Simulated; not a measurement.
The system is LaP.

```
La P
1.0
     0.00000    3.01250    3.01250
     3.01250    0.00000    3.01250
     3.01250    3.01250    0.00000
La P
1 1
Direct
  0.00000 0.00000 0.00000
  0.50000 0.50000 0.50000
```

```yaml
Program: an electronic-structure code
Task: relaxation of cell and atoms
Functional: PBE
Dispersion: D3(BJ)
Potentials_or_basis: built-in PAW
Cutoff: "420 eV (not typed: the program's choice for these potentials)"
k_mesh: 8 × 8 × 8
Occupations: fermi-dirac, width 0.05 eV
Spin: no spin polarisation
```

At the start: volume 27.34 Å³/atom.

Question: How do energy, volume and symmetry change on relaxing?

Answer: It ends after 3 steps and the volume is 26.84 Å³/atom (-1.8 %); space group Fm-3m (No. 225, to 0.05 Å).

Step by step:
```tsv
step	energy change (eV)	largest force (eV/Å)	volume (Å³)
1	0.0000	0.0000	54.68
2	-0.0045	0.0000	53.69
3	-0.0044	0.0000	53.69
```

Final structure:
```
CELL_PARAMETERS angstrom
0.00000 2.99421 2.99421
2.99421 0.00000 2.99421
2.99421 2.99421 0.00000
ATOMIC_POSITIONS crystal
La 0.00000 0.00000 0.00000
P 0.50000 0.50000 0.50000
```

Caveat: the plane-wave basis is chosen anew once the cell has moved, so the energies of steps on either side of that aren't comparable.

Cost: the PBE+D3(BJ) cell relaxation behind this (2 atoms in its input) took 1.5 s of wall time on 2 threads of Intel Xeon 6975P-C (Granite Rapids), with a peak memory of 0.38 GiB. Command: `dft run input.yaml --threads 2 --pin off --max-ram 5632MiB --backend cpu --events-out ev --progress --plain --runs-dir out`. The host was shared, and the program was a development build.
